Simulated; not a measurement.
Crystal: SrCu2As2.

```
Sr As Cu
1.0
    -2.09277    2.09277    5.41093
     2.09277   -2.09277    5.41093
     2.09277    2.09277   -5.41093
Sr As Cu
1 2 2
Direct
  0.00000 0.00000 0.00000
  0.37027 0.37027 0.00000
  0.62973 0.62973 0.00000
  0.75000 0.25000 0.50000
  0.25000 0.75000 0.50000
```

The cell is a database's computed one.

* Program: an electronic-structure code
* Task: relaxation of cell and atoms
* Functional: PBE
* Dispersion: D4
* Potentials or basis: built-in PAW
* Cutoff: 420 eV (not typed: the program's choice for these potentials)
* k mesh: 9 × 9 × 9
* Occupations: fermi-dirac, width 0.05 eV
* Spin: no spin polarisation

At the start: volume 18.96 Å³/atom.

**Question.** How do energy, volume and symmetry change on relaxing?

**Answer.** It ends after 5 steps and the volume is 18.62 Å³/atom (-1.8 %); space group I4/mmm (No. 139, to 0.05 Å).

The path:
| step | energy change (eV) | largest force (eV/Å) | volume (Å³) |
| --- | --- | --- | --- |
| 1 | 0.0000 | 0.1605 | 94.79 |
| 2 | -0.0114 | 0.0342 | 92.68 |
| 3 | -0.0119 | 0.0003 | 93.06 |
| 4 | -0.0119 | 0.0001 | 93.09 |
| 5 | -0.0114 | 0.0001 | 93.09 |

Final structure:
```xyz
5
Lattice="-2.0743 2.0743 5.4088 2.0743 -2.0743 5.4088 2.0743 2.0743 -5.4088" Properties=species:S:1:pos:R:3 pbc="T T T"
Sr    0.0000    0.0000    0.0000
As    0.0000    0.0000    4.0308
As    0.0000    0.0000    6.7867
Cu    0.0000    2.0743    2.7044
Cu    2.0743    0.0000    2.7044
```

Caveat: the plane-wave basis is chosen anew once the cell has moved, so the energies of steps on either side of that aren't comparable.

Time and hardware: the PBE+D4 cell relaxation behind this (5 atoms in its input) took 38 s of wall time on 2 threads of Intel Xeon Platinum 8175M (Skylake/Cascade Lake), with a peak memory of 0.61 GiB. Launch command: `dft run input.yaml --threads 2 --pin off --max-ram 5632MiB --backend cpu --events-out ev --progress --plain --runs-dir out`. The host was shared, so the time is rough. The program was a development build.
